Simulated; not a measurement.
Crystal: CsLuS2.

```
Lu Cs S
1.0
     1.99402    1.15125    8.04513
    -1.99402    1.15125    8.04513
     0.00000   -2.30249    8.04513
Lu Cs S
1 1 2
Cartesian
  0.0000 0.0000 12.0677
  0.0000 0.0000 0.0000
  0.0000 0.0000 5.4526
  0.0000 0.0000 18.6828
```

The cell comes from a database or a generator and needn't be the stable form of this composition.

```yaml
Program: an electronic-structure code
Task: single point
Functional: PBE
Potentials_or_basis: built-in PAW
Cutoff: "420 eV (not typed: the program's choice for these potentials)"
k_mesh: 8 × 8 × 8
Occupations: fermi-dirac, width 0.05 eV
Spin: no spin polarisation
```

On this cell: pressure 1.1 GPa; largest force 0.176 eV/Å; band gap on the k mesh 2.03 eV, indirect (least direct gap 2.75 eV).

The same run follows on a disturbed copy (atoms moved at random, drawn with an rms of 0.05 Å):

```
CELL_PARAMETERS angstrom
1.99402 1.15125 8.04513
-1.99402 1.15125 8.04513
0.00000 -2.30249 8.04513
ATOMIC_POSITIONS crystal
Lu 0.50419 0.49644 0.50182
Cs 0.00483 0.01547 0.97578
S 0.22369 0.22883 0.22211
S 0.77099 0.77239 0.76997
```

What does the disturbed cell give?

The energy moves by +6.1 meV/atom; pressure 0.8 GPa; largest force 0.727 eV/Å; band gap on the k mesh 2.00 eV, indirect (least direct gap 2.76 eV).

Forces on the atoms (eV/Å):
```
Lu  -0.096  0.050 -0.719
Cs   0.017 -0.075  0.126
S    0.071 -0.005  0.267
S    0.007  0.031  0.325
```

Stress tensor (GPa, compression positive):
```
 1.06  0.06  0.09
 0.06  1.11 -0.07
 0.09 -0.07  0.26
```

Caveats: spin-orbit coupling is left out, which moves the levels of the heavy elements.

A k mesh can miss the band edges.

Time and hardware: of two timed runs behind this (PBE single point; inputs of 4 atoms), the shorter needed 6.5 s of wall time and the longer 41 s, on 2 threads of Intel Xeon at 2.7 GHz. Launch command: `dft run input.yaml --threads 2 --pin off --max-ram 5120MiB --backend cpu --events-out ev --progress --plain --runs-dir out`. The hosts were shared with other jobs. The program was a development build.
